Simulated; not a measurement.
## CuPt under changes of volume

One of the cells (13.644 Å³/atom); the others are scaled copies at fixed shape and fractional positions:

```
Pt Cu
1.0
     1.36230    0.78652    4.24445
    -1.36230    0.78652    4.24445
     0.00000   -1.57305    4.24445
Pt Cu
1 1
Cartesian
  0.0000 0.0000 6.3667
  0.0000 0.0000 0.0000
```

The cell comes from a database or a generator and needn't be the stable form of this composition.

| Quantity | Value |
| --- | --- |
| Program | unnamed code |
| Functional | r2SCAN |
| Potentials or basis | all-electron LAPW, scalar-relativistic |
| Cutoff | 288 eV (chosen from the basis error) |
| Basis error allowed | 0.001 eV/atom |
| k mesh | 11 × 11 × 11 |
| Occupations | fermi-dirac, width 0.05 eV |
| Spin | no spin polarisation |

```csv
volume (Å³/atom),energy over the lowest point (meV/atom),pressure (GPa)
12.825,?,?
13.098,14.60,9.4
13.371,3.16,4.2
13.644,0.00,-0.4
13.916,4.20,-4.4
14.189,14.88,-8.0
14.462,31.26,-11.2
```

What does the run at 12.825 Å³/atom give?

Energy over the lowest point 35.46 meV/atom; pressure 15.2 GPa.

Worked out: A Birch-Murnaghan fit of order 3 (a polynomial in V^(-2/3)) to the other rows has its minimum at 13.62 Å³/atom with B0 = V·E''(V) = 217 GPa and B' = 5.2 at fixed shape and positions, which overstates the stiffness. It gives 35.49 meV/atom at 12.825 Å³/atom, against the run's 35.46, and -dE/dV = 15.3 GPa, against 15.2.

Energies are extrapolated to zero smearing.

Cost: 7 timed runs behind this (r2SCAN single point; inputs of 2 atoms) needed 64 to 89 s of wall time each (median 76 s), on one thread of Intel Xeon at 2.7 GHz. Launch command: `dft run input.yaml --threads 1 --pin off --max-ram 3072MiB --backend cpu --events-out ev --progress --plain --runs-dir out`. The hosts were shared with other jobs. The program was a development build.
